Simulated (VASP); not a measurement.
The system is TlBi2.

```xyz
3
Lattice="5.7087 0.0000 0.0000 -2.8543 4.9438 0.0000 0.0000 0.0000 3.3938" Properties=species:S:1:pos:R:3 pbc="T T T"
Tl    0.0000    0.0000    0.0000
Bi    2.8543    1.6479    1.6969
Bi    0.0000    3.2959    1.6969
```

The cell is a database's computed one.

| Item | Value |
| --- | --- |
| Program | VASP 6.6.1 |
| Task | relaxation of cell and atoms |
| Functional | PBEsol |
| Potentials or basis | VASP PAW PBE potentials, release 64 (Tl_d, Bi_d) |
| Cutoff | 600 eV |
| k mesh | 9 × 9 × 12 |
| Occupations | gaussian, width 0.1 eV |
| Spin | no spin polarisation |

At the start: pressure -1.8 GPa; volume 31.93 Å³/atom.

How do energy, volume and symmetry change on relaxing?

Over 5 steps the energy falls by 8.3 meV/atom and the volume is 30.61 Å³/atom (-4.1 %); space group P6/mmm (No. 191, to 0.05 Å).

The path:
| step | energy change (eV) | largest force (eV/Å) | pressure (GPa) | volume (Å³) |
| --- | --- | --- | --- | --- |
| 1 | 0.0000 | 0.0000 | -1.84 | 95.78 |
| 2 | -0.0227 | 0.0000 | 0.60 | 90.77 |
| 3 | -0.0245 | 0.0000 | 0.03 | 91.79 |
| 4 | -0.0249 | 0.0000 | 0.01 | 91.81 |
| 5 | -0.0250 | 0.0000 | 0.00 | 91.83 |

Final structure:
```
CELL_PARAMETERS angstrom
5.65217 0.00000 0.00000
-2.82609 4.89493 0.00000
0.00000 0.00000 3.31920
ATOMIC_POSITIONS crystal
Tl 0.00000 0.00000 0.00000
Bi 0.66667 0.33333 0.50000
Bi 0.33333 0.66667 0.50000
```

Caveat: the PAW data sets were made with another functional, which shifts forces and pressure a little.

The PBEsol cell relaxation behind this (3 atoms in its input) took 11 min on one MPI rank of Intel Xeon 6975P-C (Granite Rapids). The command was `mpirun -np 1 vasp_std > vasp.out`. The host was shared with other jobs.
